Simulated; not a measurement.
What is wrong with this input? (ScAl2)

Intended: ScAl2, PBEsol, plane waves and PAW. The input:

```yaml
crystal:
  lattice:
    - [0.0, 3.7776526849, 3.7776526849]
    - [3.7776526849, 0.0, 3.7776526849]
    - [3.7776526849, 3.7776526849, 0.0]
  atoms:
    - { symbol: Sc, position: [0.5, 0.5, 0.5] }
    - { symbol: Sc, position: [0.75, 0.75, 0.75] }
    - { symbol: Al, position: [0.125, 0.125, 0.125] }
    - { symbol: Al, position: [0.625, 0.125, 0.125] }
    - { symbol: Al, position: [0.125, 0.625, 0.125] }
    - { symbol: Al, position: [0.125, 0.125, 0.625] }
basis:
  ecutwfc: 420
kpoints:
  mp_grid: { grid: [8, 8, 8] }
hamiltonian:
  xc: pbesol
scf:
  occupations: { method: gaussian, width: 0.1 }
  max_iter: 1
output:
  forces: true
  stress: true
  eigenvalues: true
```

Command:

```bash
dft run input.yaml --threads 1 --pin off --max-ram 2560MiB --backend cpu --events-out ev --progress --plain --runs-dir out
```

Output, shortened (HF is the Harris–Foulkes energy, dr2 the density residual in eV):

```text
Pseudopotential: Sc, paw, valence charge 11, recommended cutoff 420 eV (normal)
Pseudopotential: Al, paw, valence charge 3, recommended cutoff 420 eV (normal)
Crystal: 6 atoms, lattice volume = 107.819 Å³
Basis set: ecut = 420 eV, 2085 PW (Γ), exchange–correlation on 72×72×72 points (8 copies of the dense FFT grid, shifted against one another)
Bands: 23, of which v1, the nominal top of the filled ones, is band 17 counted from 1 (16 counted from 0)
Symmetry: 48 space group operations
Space group: Fd-3m (ITA 227), of the structure as read, at distance tolerance 4.8e-5 Å
k-points: 29 of 512
PAW frozen core: Sc, regenerated for the run's functional, and the local potential with it (the file was generated under x = pbe(κ = 0.804, μ = 0.2195), c = pbe(β = 0.0667))
PAW frozen core: Al, regenerated for the run's functional, and the local potential with it (the file was generated under x = pbe(κ = 0.804, μ = 0.2195), c = pbe(β = 0.0667))
Initial density: superposition of atomic densities, corrected by the library's trained network
SCF iter   1: HF=-6323.876556 eV  Δρ=3.24e-3  dr2=1.23e-2
Error: did not converge after 1 iterations: dr2 = 1.23e-2 (threshold 1.00e-7), under the density mixer `msr1`, which `scf.mixing.algorithm: auto` chose by the deck's other keys (type `scf.mixing.algorithm: msr1` to keep it); raise `scf.max_iter`, which need not help a stalled SCF …
```

**Question.** Why did this happen?

**Answer.** The fault is too few SCF iterations allowed. The limit came before the density residual met its threshold. The cure is a higher or no limit.

Fix:

```diff
 scf:
-  max_iter: 1
```

Result of the mended run: a pressure of -1.03 GPa, no gap.

The mended run took 7.6 s on 1 thread of Intel(R) Xeon(R) Platinum 8259CL CPU @ 2.50GHz (Skylake/Cascade Lake), with other jobs on the host, peak memory 0.45 GiB.